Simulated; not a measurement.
## Step by step: LaTl3, 15 steps of 1.5 fs from 500 K

Level of theory: DFT, r2SCAN, all-electron LAPW, scalar-relativistic.

Command: `dft run input.yaml --threads 2 --pin off --max-ram 6144MiB --backend cpu --events-out ev --progress --plain --runs-dir out` The run took 2.9 min on 2 threads of AMD EPYC 9R45 96-Core Processor (Zen 5), on a shared host, peak memory 0.99 GiB.

```yaml
crystal:
  lattice:
    - [4.799, 0.0, 0.0]
    - [0.0, 4.799, 0.0]
    - [0.0, 0.0, 4.799]
  atoms:
    - { symbol: La, position: [0.0, 0.0, 0.0] }
    - { symbol: Tl, position: [0.0, 0.5, 0.5] }
    - { symbol: Tl, position: [0.5, 0.0, 0.5] }
    - { symbol: Tl, position: [0.5, 0.5, 0.0] }
kpoints:
  mp_grid: { grid: [4, 4, 4] }
scf:
  occupations: { method: fermi_dirac, width: 0.08 }
hamiltonian:
  xc: r2scan
  pseudopotentials: { kind: all_electron, lapw: { basis_error: 0.001 } }
output:
  forces: true
  stress: true
md:
  timestep: 1.5
  n_steps: 15
  ensemble: nve
  temperature: 500
  initial_velocities: maxwell_boltzmann
  seed: 900568
```

Spin–orbit coupling is left out, though it moves levels of the heavy atoms by tenths of an eV or more.

The geometry is COD entry 1538104, unchecked; take it as a test cell.

Each frame lists Cartesian positions (Å) and forces (eV/Å). Free energies count from the first step, -1883663.2108 eV.

Step 0 (t = 0.0 fs): E = 0.0 meV, T = 500 K, conserved energy 0.0 meV

```
La    0.0000    0.0000    0.0000     0.000   0.000   0.000
Tl    0.0000    2.3995    2.3995     0.000   0.000   0.000
Tl    2.3995    0.0000    2.3995     0.000   0.000   0.000
Tl    2.3995    2.3995    0.0000     0.000   0.000   0.000
```

Step 1 (t = 1.5 fs): E = +0.1 meV, T = 500 K, conserved energy 0.0 meV

```
La   -0.0011    0.0008   -0.0017     0.002   0.003   0.007
Tl    0.0020    2.3998    2.3987    -0.006  -0.003   0.000
Tl    2.4015   -0.0030    2.3995    -0.007   0.009  -0.002
Tl    2.3962    2.4017    0.0020     0.011  -0.009  -0.005
```

Step 2 (t = 3.0 fs): E = +0.3 meV, T = 499 K, conserved energy 0.0 meV

```
La   -0.0021    0.0017   -0.0035     0.003   0.007   0.013
Tl    0.0040    2.4001    2.3979    -0.011  -0.006   0.001
Tl    2.4036   -0.0061    2.3995    -0.014   0.019  -0.005
Tl    2.3928    2.4039    0.0039     0.022  -0.019  -0.009
```

Step 3 (t = 4.5 fs): E = +0.6 meV, T = 498 K, conserved energy 0.0 meV

```
La   -0.0032    0.0025   -0.0052     0.005   0.010   0.020
Tl    0.0060    2.4004    2.3972    -0.017  -0.010   0.001
Tl    2.4056   -0.0091    2.3995    -0.020   0.028  -0.007
Tl    2.3895    2.4061    0.0059     0.032  -0.028  -0.014
```

Step 4 (t = 6.0 fs): E = +1.0 meV, T = 497 K, conserved energy 0.0 meV

```
La   -0.0042    0.0034   -0.0070     0.006   0.013   0.027
Tl    0.0080    2.4007    2.3964    -0.022  -0.013   0.001
Tl    2.4077   -0.0122    2.3995    -0.027   0.037  -0.009
Tl    2.3862    2.4082    0.0079     0.043  -0.038  -0.019
```

Step 5 (t = 7.5 fs): E = +1.6 meV, T = 496 K, conserved energy 0.0 meV

```
La   -0.0053    0.0042   -0.0087     0.008   0.016   0.033
Tl    0.0100    2.4009    2.3956    -0.028  -0.016   0.001
Tl    2.4097   -0.0152    2.3995    -0.034   0.046  -0.011
Tl    2.3829    2.4104    0.0098     0.054  -0.047  -0.024
```

Step 6 (t = 9.0 fs): E = +2.3 meV, T = 494 K, conserved energy 0.0 meV

```
La   -0.0063    0.0051   -0.0104     0.009   0.020   0.040
Tl    0.0120    2.4012    2.3948    -0.033  -0.019   0.002
Tl    2.4117   -0.0182    2.3995    -0.041   0.056  -0.013
Tl    2.3796    2.4126    0.0118     0.065  -0.056  -0.028
```

Step 7 (t = 10.5 fs): E = +3.2 meV, T = 492 K, conserved energy 0.0 meV

```
La   -0.0074    0.0059   -0.0121     0.011   0.023   0.047
Tl    0.0140    2.4015    2.3940    -0.039  -0.022   0.002
Tl    2.4137   -0.0213    2.3994    -0.047   0.065  -0.016
Tl    2.3763    2.4147    0.0138     0.076  -0.065  -0.033
```

Step 8 (t = 12.0 fs): E = +4.2 meV, T = 489 K, conserved energy 0.0 meV

```
La   -0.0084    0.0068   -0.0139     0.012   0.026   0.053
Tl    0.0160    2.4018    2.3933    -0.045  -0.025   0.003
Tl    2.4158   -0.0243    2.3994    -0.054   0.074  -0.018
Tl    2.3730    2.4169    0.0157     0.086  -0.075  -0.038
```

Step 9 (t = 13.5 fs): E = +5.2 meV, T = 486 K, conserved energy 0.0 meV

```
La   -0.0095    0.0076   -0.0156     0.014   0.029   0.060
Tl    0.0180    2.4021    2.3925    -0.050  -0.028   0.003
Tl    2.4178   -0.0273    2.3994    -0.061   0.083  -0.020
Tl    2.3697    2.4190    0.0177     0.097  -0.084  -0.043
```

Step 10 (t = 15.0 fs): E = +6.5 meV, T = 483 K, conserved energy 0.0 meV

```
La   -0.0105    0.0085   -0.0173     0.015   0.032   0.066
Tl    0.0199    2.4023    2.3917    -0.056  -0.031   0.004
Tl    2.4198   -0.0303    2.3994    -0.067   0.092  -0.022
Tl    2.3664    2.4212    0.0196     0.108  -0.093  -0.048
```

Step 11 (t = 16.5 fs): E = +7.8 meV, T = 480 K, conserved energy 0.0 meV

```
La   -0.0115    0.0094   -0.0189     0.017   0.035   0.072
Tl    0.0219    2.4026    2.3909    -0.061  -0.034   0.004
Tl    2.4218   -0.0333    2.3994    -0.074   0.101  -0.024
Tl    2.3632    2.4233    0.0216     0.118  -0.102  -0.052
```

Step 12 (t = 18.0 fs): E = +9.2 meV, T = 476 K, conserved energy 0.0 meV

```
La   -0.0126    0.0103   -0.0206     0.018   0.038   0.079
Tl    0.0239    2.4029    2.3901    -0.067  -0.037   0.005
Tl    2.4238   -0.0363    2.3994    -0.080   0.110  -0.026
Tl    2.3599    2.4254    0.0235     0.129  -0.111  -0.057
```

Step 13 (t = 19.5 fs): E = +10.8 meV, T = 472 K, conserved energy 0.0 meV

```
La   -0.0136    0.0111   -0.0223     0.020   0.041   0.085
Tl    0.0258    2.4031    2.3894    -0.072  -0.040   0.005
Tl    2.4258   -0.0392    2.3993    -0.087   0.119  -0.028
Tl    2.3567    2.4275    0.0254     0.139  -0.120  -0.062
```

Step 14 (t = 21.0 fs): E = +12.5 meV, T = 468 K, conserved energy 0.0 meV

```
La   -0.0147    0.0120   -0.0239     0.021   0.044   0.091
Tl    0.0278    2.4034    2.3886    -0.078  -0.043   0.006
Tl    2.4277   -0.0422    2.3993    -0.093   0.128  -0.030
Tl    2.3534    2.4296    0.0274     0.150  -0.129  -0.067
```

Step 15 (t = 22.5 fs):

```
La   -0.0157    0.0129   -0.0256
Tl    0.0297    2.4036    2.3878
Tl    2.4297   -0.0451    2.3993
Tl    2.3502    2.4317    0.0293
```

Problem. Give the energy and forces of step 15.

Solution. E = +14.3 meV, T = 463 K, conserved energy 0.0 meV
```
La   -0.0157    0.0129   -0.0256     0.023   0.046   0.097
Tl    0.0297    2.4036    2.3878    -0.083  -0.046   0.007
Tl    2.4297   -0.0451    2.3993    -0.100   0.137  -0.032
Tl    2.3502    2.4317    0.0293     0.160  -0.138  -0.072
```

Problem. What is the mean temperature over the last 8 frames?

Solution. 477 K; so short a run of so small a cell isn't equilibrated.
